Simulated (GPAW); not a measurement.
**TePt: relaxation of cell and atoms with PBEsol**

TePt:

```xyz
4
Lattice="4.2629 0.0000 0.0000 -2.1314 3.6918 0.0000 0.0000 0.0000 5.6618" Properties=species:S:1:pos:R:3 pbc="T T T"
Pt    0.0000    0.0000    0.0000
Pt    0.0000    0.0000    2.8309
Te    0.0000    2.4612    1.4154
Te    2.1314    1.2306    4.2463
```

Measurements of this composition are mostly on another form, of space group No. 166.

```
Program             : GPAW 26.7.0
Task                : relaxation of cell and atoms
Functional          : PBEsol
Potentials or basis : PAW data sets generated in the run's folder for this functional
Cutoff              : 600 eV
Basis               : pw
k mesh              : 5 × 5 × 3
Occupations         : fermi-dirac, width 0.05 eV
Spin                : no spin polarisation
Target pressure     : 5 GPa
Maxiter             : 150
Optimizer           : BFGS
Fmax                : 0.02 eV/Å
Max steps           : 60
Target pressure     : 5 GPa
Convergence         : density=1e-05 forces=0.0001
```

```yaml
Relaxed_volume: 20.56 Å³/atom
Relaxed_cell: a = 4.145 Å, b = 4.145 Å, c = 5.527 Å, α = 90.00°, β = 90.00°, γ = 120.00°
Space_group_after_relaxing_to_0.05_Å: P6_3/mmc (No. 194)
Energy_change_on_relaxing_the_enthalpy_is_what_falls: -8.2 meV/atom
Ionic_steps: 9
Pressure_after_relaxing: 5.0 GPa
Band_gap_on_the_k_mesh: none (metal or under the smearing width)
```

Step by step:
| step | energy change (eV) | largest force (eV/Å) | pressure (GPa) | volume (Å³) |
| --- | --- | --- | --- | --- |
| 1 | 0.0000 | 0.0000 | -5.64 | 89.10 |
| 2 | -0.0419 | 0.0000 | -3.86 | 87.70 |
| 3 | -0.0095 | 0.0001 | 6.36 | 81.60 |
| 4 | -0.0353 | 0.0000 | 4.87 | 82.34 |
| 5 | -0.0334 | 0.0000 | 4.99 | 82.28 |
| 6 | -0.0324 | 0.0000 | 5.06 | 82.24 |
| 7 | -0.0312 | 0.0000 | 5.15 | 82.19 |
| 8 | -0.0316 | 0.0000 | 5.13 | 82.20 |
| 9 | -0.0330 | 0.0000 | 5.05 | 82.24 |

Final structure:
```cif
data_structure
_symmetry_space_group_name_H-M 'P 1'
_symmetry_Int_Tables_number 1
_cell_length_a 4.1451
_cell_length_b 4.1451
_cell_length_c 5.5267
_cell_angle_alpha 90.000
_cell_angle_beta 90.000
_cell_angle_gamma 120.000
_cell_volume 82.24
loop_
_atom_site_label
_atom_site_type_symbol
_atom_site_fract_x
_atom_site_fract_y
_atom_site_fract_z
_atom_site_occupancy
Pt1 Pt 0.00000 0.00000 0.00000 1
Pt2 Pt 0.00000 0.00000 0.50000 1
Te1 Te 0.33333 0.66667 0.25000 1
Te2 Te 0.66667 0.33333 0.75000 1
```

Levels at points of the mesh, in eV from the Fermi level:
| k point | band 18 | band 19 | band 20 | band 21 | band 22 | band 23 | band 24 | band 25 | band 26 | band 27 |
| --- | --- | --- | --- | --- | --- | --- | --- | --- | --- | --- |
| (0.00, 0.00, 0.00) | -2.25 | -1.85 | -1.85 | 0.04 | 0.39 | 1.46 | 1.86 | 2.21 | 2.21 | 4.42 |

Wall time 100 s on 1 thread of Intel(R) Xeon(R) 6975P-C (Granite Rapids), with other jobs on the host, peak memory 0.26 GiB.

Caveat: the k mesh is coarse (spacing up to 0.37 Å⁻¹), so the values aren't converged; the real-space grid changes only in steps as the cell moves. The run has no spin-orbit coupling, so splittings on Pt, Te are missing.
